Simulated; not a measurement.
# CuCl2 under changes of volume

One of the cells (29.413 Å³/atom); the others are scaled copies at fixed shape and fractional positions:

```
Cu Cl
1.0
     4.52065    0.00000    0.00000
     0.00000    4.52065    0.00000
     0.00000    0.00000    4.31771
Cu Cl
1 2
Direct
  0.00000 0.00000 0.00000
  0.00000 0.50000 0.00000
  0.50000 0.00000 0.00000
```

Measurements of this composition are mostly on another form, of space group No. 12.

- Program: an electronic-structure code
- Functional: PBE
- Potentials or basis: all-electron LAPW, scalar-relativistic
- Cutoff: 308 eV (chosen from the basis error)
- Basis error allowed: 0.001 eV/atom
- k mesh: 6 × 6 × 6
- Occupations: fermi-dirac, width 0.05 eV
- Spin: no spin polarisation

```tsv
volume (Å³/atom)	energy over the lowest point (meV/atom)	pressure (GPa)
27.648	?	?
28.236	7.77	1.9
28.824	2.43	1.1
29.413	0.00	0.3
30.001	0.18	-0.3
30.589	2.67	-0.9
31.177	7.21	-1.5
```

Q: What does the run at 27.648 Å³/atom give?

A: Energy over the lowest point 16.41 meV/atom; pressure 2.9 GPa.

Worked out: A Birch-Murnaghan fit of order 3 (a polynomial in V^(-2/3)) to the other rows has its minimum at 29.66 Å³/atom with B0 = V·E''(V) = 34 GPa and B' = 4.9 at fixed shape and positions, which overstates the stiffness. It gives 16.40 meV/atom at 27.648 Å³/atom, against the run's 16.41, and -dE/dV = 2.8 GPa, against 2.9.

Energies are extrapolated to zero smearing.

Caveats: this functional lacks dispersion, which binds the layers, so the pressure and a relaxed spacing across them are unreliable; an odd number of electrons without spin polarisation forces a metal; a magnetic or distorted state may lie lower; the run has no spin polarisation.

Run times: 7 timed runs behind this (PBE single point; inputs of 3 atoms) took 15 to 17 s of wall time each (median 17 s), on 2 threads of Arm Neoverse V1. Launch command: `dft run input.yaml --threads 2 --pin off --max-ram 6144MiB --backend cpu --events-out ev --progress --plain --runs-dir out`. The hosts were shared, and the program was a development build.
